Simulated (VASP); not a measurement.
Write the native input for VASP 6.6.1 that does the following.

```
Task                   : electric field gradients
Functional             : PBE
Potentials or basis    : VASP PAW PBE potentials, release 64 (C, Zr_sv)
Cutoff                 : 520 eV
k mesh                 : 3 × 3 × 3
Occupations            : fermi-dirac, width 0.01 eV
Spin                   : no spin polarisation
Dipole correction      : no
Further INCAR settings : LREAL = Auto; ALGO = Fast; EDIFF = 1e-08; NBANDS = 100
```

The structure of ZrC35 (a cell with a defect) (Graphite 2H) lies in POSCAR:

```
ZrC35
1.0
    7.4100000000      0.0000000000      0.0000000000
   -3.7050000000      6.4172482419      0.0000000000
    0.0000000000      0.0000000000      6.7900000000
C Zr
35 1
Direct
    0.0000000000      0.0000000000      0.0000000000
    0.0000000000      0.3333333333      0.0000000000
    0.0000000000      0.6666666667      0.0000000000
    0.3333333333      0.0000000000      0.0000000000
    0.3333333333      0.3333333333      0.0000000000
    0.3333333333      0.6666666667      0.0000000000
    0.6666666667      0.0000000000      0.0000000000
    0.6666666667      0.3333333333      0.0000000000
    0.6666666667      0.6666666667      0.0000000000
    0.0000000000      0.0000000000      0.5000000000
    0.0000000000      0.3333333333      0.5000000000
    0.0000000000      0.6666666667      0.5000000000
    0.3333333333      0.0000000000      0.5000000000
    0.3333333333      0.3333333333      0.5000000000
    0.3333333333      0.6666666667      0.5000000000
    0.6666666667      0.0000000000      0.5000000000
    0.6666666667      0.3333333333      0.5000000000
    0.6666666667      0.6666666667      0.5000000000
    0.1111111111      0.5555555556      0.0050000000
    0.1111111111      0.8888888889      0.0050000000
    0.4444444444      0.2222222222      0.0050000000
    0.4444444444      0.5555555556      0.0050000000
    0.4444444444      0.8888888889      0.0050000000
    0.7777777778      0.2222222222      0.0050000000
    0.7777777778      0.5555555556      0.0050000000
    0.7777777778      0.8888888889      0.0050000000
    0.2222222222      0.1111111111      0.5050000000
    0.2222222222      0.4444444444      0.5050000000
    0.2222222222      0.7777777778      0.5050000000
    0.5555555556      0.1111111111      0.5050000000
    0.5555555556      0.4444444444      0.5050000000
    0.5555555556      0.7777777778      0.5050000000
    0.8888888889      0.1111111111      0.5050000000
    0.8888888889      0.4444444444      0.5050000000
    0.8888888889      0.7777777778      0.5050000000
    0.1111111111      0.2222222222      0.0050000000
```

One way to write it, as run:

INCAR

```
ALGO = Fast ; EDIFF = 1E-8
ENCUT = 520 ; GGA = PE
ISIF = 2 ; ISMEAR = -1
LASPH = True ; LCHARG = False
LEFG = True ; LREAL = Auto
LWAVE = False ; NBANDS = 100
NELM = 60 ; PREC = Accurate
SIGMA = 0.01
```

KPOINTS

```
k-points
0
Gamma
  3 3 3
```

Potentials or basis: VASP PAW PBE potentials, release 64 (C, Zr_sv).

Command:

```sh
$ cat potpaw_PBE.64/C/POTCAR potpaw_PBE.64/Zr_sv/POTCAR > POTCAR
$ mpirun -np 1 vasp_std > vasp.out
```

Results of the run:

- Pressure: 31.9 GPa
- Largest force: 36.630 eV/Å
- Band gap on the k mesh: none (metal or under the smearing width)

Caveat: the pressure on the cell as given is tens of GPa.

Run time: 6.3 min on 1 thread of AMD EPYC 9R45 96-Core Processor (Zen 5), on a shared host, peak memory 0.42 GiB.
